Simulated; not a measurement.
**Self-consistent states of CuF₂ (P2_1/c)**

All numbers are calculated (PBE+U, U_eff = 4.0 eV (Dudarev form) on Cu d, fully localised double counting, scalar-relativistic datasets, 420 eV, PAW set soft_2, 7×4×4 mesh, Gaussian smearing of 0.05 eV) with a plane-wave PAW code.

```
Cu F
1.0
     3.30900    0.00000    0.00000
     0.00000    4.56900    0.00000
    -2.77045    0.00000    4.59082
Cu F
2 4
Direct
  0.00000 0.00000 0.00000
  0.00000 0.50000 0.50000
  0.25580 0.29680 0.29510
  0.74420 0.79680 0.20490
  0.74420 0.70320 0.70490
  0.25580 0.20320 0.79510
```

The structure is that of a cell as deposited in COD, unrelaxed.

Cell and atoms stay fixed, and the cell was started in 11 ways, without spin–orbit coupling. The starts were built for 9 d electrons on Cu, a formal count that the converged states needn't keep. Starting moments of the plain starts: Cu1 1.00; Cu2 -1.00 μB (atoms counted from 1).

Energies count from the lowest free state found; constrained states (a lock kept on the moments, or spin off) can lie above or below free ones. A natural orbital (eigenvector of a shell's occupation matrix) is counted as filled above 0.75 (0.9 in a metal) and as partly filled from 0.35 up to that; ↑ and ↓ are the spin channels.

```tsv
state	reached from	ΔE (meV/atom)	gap (eV)	P (GPa)	cell spin moment (μB)	site spin moments (μB)	shell filling	Hubbard energy (eV/cell)	flags
1	typed shells with each spin channel wholly full or empty (5+5 electrons), held for 5 iterations; random orbitals: random mixtures, high spin (draw 2); natural orbitals of the symmetric run, filled by rank; 8 more	0.0	2.07	4.6	0.00	Cu 0.75, -0.75	Cu 5↑ 4↓, 9.20 e; Cu 4↑ 5↓, 9.20 e	0.97	–
```

The lowest free state (state 1) has a gap of 2.07 eV. Its natural occupations are Cu1 spin up: 0.99 0.99 1.00 1.00 1.00; Cu1 spin down: 0.26 0.99 1.00 1.00 1.00; Cu2 spin up: 0.26 0.99 1.00 1.00 1.00; Cu2 spin down: 0.99 0.99 1.00 1.00 1.00. Since all bands are wholly filled or empty, the fractional occupations (0.26) come from mixing of the shell with the neighbours' orbitals (covalency), not from partly filled bands. The Hubbard potential on a natural orbital is U(½ − λ), so on Cu1 an orbital at λ = 0.99 is pushed 2.9 eV below one at λ = 0.26 of the same spin (U × 0.73). The gap is 2.07 eV; it is smaller, since bands have width and a band edge can belong to other orbitals than these. The crystal field splits d orbitals too, which this count leaves out.

All 11 free starts end within 3 meV/atom of the lowest, so here the result hardly hangs on the start.

Every start opposed the Cu moments, so their parallel order wasn't tried.

Opposed moments on the two ions of this cell turn none of the 2 nearest magnetic neighbours at 3.31 Å against each other, so an order that turns all of them can't form here.

In the lowest free state the fixed cell carries a pressure of 4.6 GPa (the cell is smaller than this level of theory would relax to); relaxing would change energies and could change the order of close states.

The lowest state found needn't be the ground state of this level of theory. U is one value of a scan, not fitted to this compound, so the states needn't resemble the real material's. A gap on the mesh alone may shrink between mesh points.

Run times: 11 timed runs behind this (inputs of 6 atoms) took 11 to 73 s of wall time each (median 27 s), on 4 threads of Arm Neoverse V1. Launch command: `dft run input.yaml --threads 4 --pin off --max-ram 6144MiB --backend cpu --events-out ev --progress --plain --runs-dir out`. The hosts were shared, and the program was a development build.
